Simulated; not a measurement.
**Sensitivity of the gradients in MgZn₂P₂O₈ to the input**

Cell: a Materials Project structure (computed, not necessarily an observed phase), taken as it stands.

Space group P2_1/c (No. 14); a = 5.1342, b = 8.4071, c = 8.8388 Å, β = 120.06°.

| site | Wyckoff | site symmetry | x | y | z |
| --- | --- | --- | --- | --- | --- |
| Mg | 2a | -1 | 0.0000 | 0.0000 | 0.0000 |
| Zn | 4e | 1 | 0.0361 | 0.3617 | 0.1203 |
| P | 4e | 1 | 0.3372 | 0.6918 | 0.3009 |
| O11 | 4e | 1 | 0.6824 | 0.6999 | 0.3799 |
| O15 | 4e | 1 | 0.1820 | 0.8591 | 0.2428 |
| O19 | 4e | 1 | 0.2066 | 0.5791 | 0.1384 |
| O23 | 4e | 1 | 0.2584 | 0.6281 | 0.4362 |

One atom of each set is listed.

Reference run. Level of theory: DFT, PBE, plane waves and PAW, scalar-relativistic, 420 eV cutoff, Γ-centred 5×3×3 k-points, Fermi–Dirac smearing 0.02 eV.

Problem. The input is changed as follows: `scf.mixing.preconditioner`: not typed → kerker; `hamiltonian.xc`: pbe → rpbe. What happens to V_zz (10²¹ V/m²) and η?

Solution. 

```
site  V_zz reference  η reference  V_zz changed  η changed
  Mg           -2.13         0.22         -2.18       0.24
  Zn            4.42         0.47          4.45       0.47
   P           -1.02         0.69         -1.03       0.70
 O11            9.94         0.65         10.02       0.64
 O15            8.76         0.80          8.83       0.79
 O19            9.32         0.89          9.41       0.88
 O23            9.06         0.24          9.13       0.24
```

The largest change of V_zz is on O19, from 9.32 to 9.41. In per cent, |V_zz| changes by +2 on Mg, +1 on Zn, 0 on P, +1 on O (all sites that start above 0.5). Its pressure is 4 GPa, against 0 GPa in the reference run. SCF iterations: 8 and 11.

On the reference run: The largest force is 0.3 eV/Å, so the atoms aren't at the calculated equilibrium and relaxing them would move these values.

Of two timed runs behind this (inputs of 26 atoms), the shorter needed 89 s of wall time and the longer 93 s, on one thread of Arm Neoverse V1. Launch command: `dft run input.yaml --threads 1 --pin off --max-ram 2560MiB --backend cpu --events-out ev --progress --plain --runs-dir out`. The hosts were shared, and the program was a development build.
